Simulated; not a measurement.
Density of states of TaP

```cif
data_structure
_symmetry_space_group_name_H-M 'I4_1/amd:1'
_symmetry_Int_Tables_number 141
_cell_length_a 3.3300
_cell_length_b 3.3300
_cell_length_c 11.3900
_cell_angle_alpha 90.000
_cell_angle_beta 90.000
_cell_angle_gamma 90.000
_cell_volume 126.30
loop_
_atom_site_label
_atom_site_type_symbol
_atom_site_symmetry_multiplicity
_atom_site_Wyckoff_symbol
_atom_site_fract_x
_atom_site_fract_y
_atom_site_fract_z
_atom_site_occupancy
Ta1 Ta 4 a 0.00000 0.00000 0.00000 1
P1 P 4 b 0.50000 0.50000 0.00000 1
```

The runs use the primitive cell with vectors (-1.665, 1.665, 5.695), (1.665, -1.665, 5.695), (1.665, 1.665, -5.695) Å, to which the k mesh refers.

It takes space group I4_1/amd (No. 141, tetragonal). The conventional cell has a = 3.330 Å, b = 3.330 Å, c = 11.390 Å, α = 90.00°, β = 90.00°, γ = 90.00°. Ta (site symmetry -4m2) is surrounded by 4 P at 2.35 Å. P (site symmetry -4m2) is surrounded by 4 Ta at 2.35 Å.

The geometry is COD entry 9008974, unchecked; take it as a test cell.

Spin–orbit coupling is left out, though it moves levels of the heavy atoms by tenths of an eV or more.

Method: DFT, PBEsol, all-electron LAPW, scalar-relativistic.

Numerical set-up: a Γ-centred 17×17×17 k mesh, Fermi–Dirac smearing of 0.05 eV, basis error target 1 meV/atom, no spin polarisation.

Question: Which of the resolved shells contributes most within 0.3 eV of the Fermi level?

Answer: Ta 5d, with 67 % of all states there; P 3p follows with 25 %.

Question: Where is the centre of the filled Ta 5d states between -14 eV and the top of the filled states?

Answer: -3.70 eV from the Fermi level.

Question: Tabulate the density of states.

Answer: States per eV and cell, averaged over 0.4 eV, from -8.2 to 6.0 eV, with energies (bin centres) from the Fermi level; empty bins are left out. The partial columns, the largest 4 alone, are projections on Löwdin-orthogonalised atomic shells (those that the program's projection atoms carry: the occupied ones and, for some elements, an empty d or f shell; other empty shells have no column), summed over atoms of an element. Weights on diffuse s and p shells depend on that basis and aren't pure angular character.
```csv
E (eV),total,Ta 5d,P 3p,Ta 6s,P 3s
-8.1,0.09,0.02,0.05,0.02,0.00
-7.7,0.42,0.09,0.22,0.07,0.02
-7.3,0.78,0.21,0.41,0.10,0.03
-6.9,1.04,0.29,0.56,0.12,0.05
-6.5,1.45,0.41,0.80,0.14,0.06
-6.1,2.41,0.64,1.46,0.19,0.06
-5.7,2.36,0.80,1.32,0.11,0.08
-5.3,2.33,0.88,1.27,0.07,0.07
-4.9,2.75,1.14,1.45,0.05,0.06
-4.5,4.50,1.89,2.39,0.04,0.06
-4.1,4.18,1.74,2.21,0.04,0.04
-3.7,1.74,0.87,0.77,0.01,0.03
-3.3,1.27,0.62,0.57,0.01,0.05
-2.9,1.50,0.77,0.62,0.02,0.06
-2.5,1.45,0.80,0.54,0.02,0.05
-2.1,1.36,0.90,0.34,0.05,0.03
-1.7,1.98,1.57,0.23,0.09,0.02
-1.3,2.32,1.76,0.27,0.13,0.02
-0.9,2.70,1.95,0.36,0.15,0.02
-0.5,1.85,1.45,0.22,0.04,0.02
-0.1,2.01,1.38,0.46,0.03,0.04
0.3,2.09,1.37,0.55,0.03,0.04
0.7,1.86,1.24,0.44,0.04,0.04
1.1,1.83,1.15,0.46,0.06,0.05
1.5,2.39,1.57,0.52,0.08,0.06
1.9,3.20,2.15,0.57,0.17,0.09
2.3,5.02,3.50,0.77,0.31,0.14
2.7,5.47,3.82,0.85,0.37,0.15
3.1,3.33,1.89,0.89,0.25,0.09
3.5,3.54,2.02,0.88,0.23,0.10
3.9,2.98,1.49,0.69,0.35,0.13
4.3,2.37,1.09,0.53,0.36,0.11
4.7,1.47,0.57,0.31,0.24,0.08
5.1,1.51,0.43,0.29,0.12,0.09
5.5,1.55,0.43,0.23,0.10,0.17
5.9,1.75,0.40,0.24,0.14,0.16
```

The run behind this (4 atoms in its input) needed 18 min of wall time on one thread of Intel Xeon at 2.5 GHz (Skylake/Cascade Lake), with a peak memory of 3.4 GiB. The command was `dft run input.yaml --threads 1 --pin off --max-ram 4096MiB --backend cpu --events-out ev --progress --plain --runs-dir out`. The host was shared, so the time is rough. The program was a development build.
